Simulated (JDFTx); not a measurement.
The system is ScF3.

```xyz
4
Lattice="4.0125 0.0000 0.0000 0.0000 4.0125 0.0000 0.0000 0.0000 4.0125" Properties=species:S:1:pos:R:3 pbc="T T T"
Sc    0.0000    0.0000    0.0000
F     0.0000    0.0000    2.0062
F     0.0000    2.0062    0.0000
F     2.0062    0.0000    0.0000
```

Base run:

```yaml
Program: JDFTx 1.7.0 (patched build)
Functional: PBEsol
Potentials_or_basis: PseudoDojo-SR-PBEsol-0.4.1-standard with smoothed tails
Cutoff: 1143 eV
Density_cutoff: 9143 eV
k_mesh: 7 × 7 × 7
Occupations: fermi-dirac, width 0.05 eV
Spin: no spin polarisation
```

Its results: band gap on the k mesh 6.35 eV, indirect (least direct gap 6.86 eV); pressure 0.3 GPa.

The run is repeated on the same cell with these changes: functional from PBEsol to LDA; potentials or basis from PseudoDojo-SR-PBEsol-0.4.1-standard with smoothed tails to PseudoDojo-SR-LDA-0.4.1-standard with smoothed tails. What comes out?

Band gap on the k mesh 6.27 eV, indirect (least direct gap 6.79 eV); pressure -3.2 GPa.

Caveats: an odd mesh through Γ misses points on the zone boundary, where band edges often lie.

Not every run made on this cell is shown here.

Wall-clock times with 4 atoms in the input: LDA single point, 64 s on one thread of Intel Xeon 6975P-C (Granite Rapids); PBEsol single point, 1.9 min on one thread of Arm Neoverse V2. Launch command: `jdftx -c 1 -i ScF3.in -o ScF3.out`. Each time covers all that its run computed. The hosts were shared, so the times are rough.
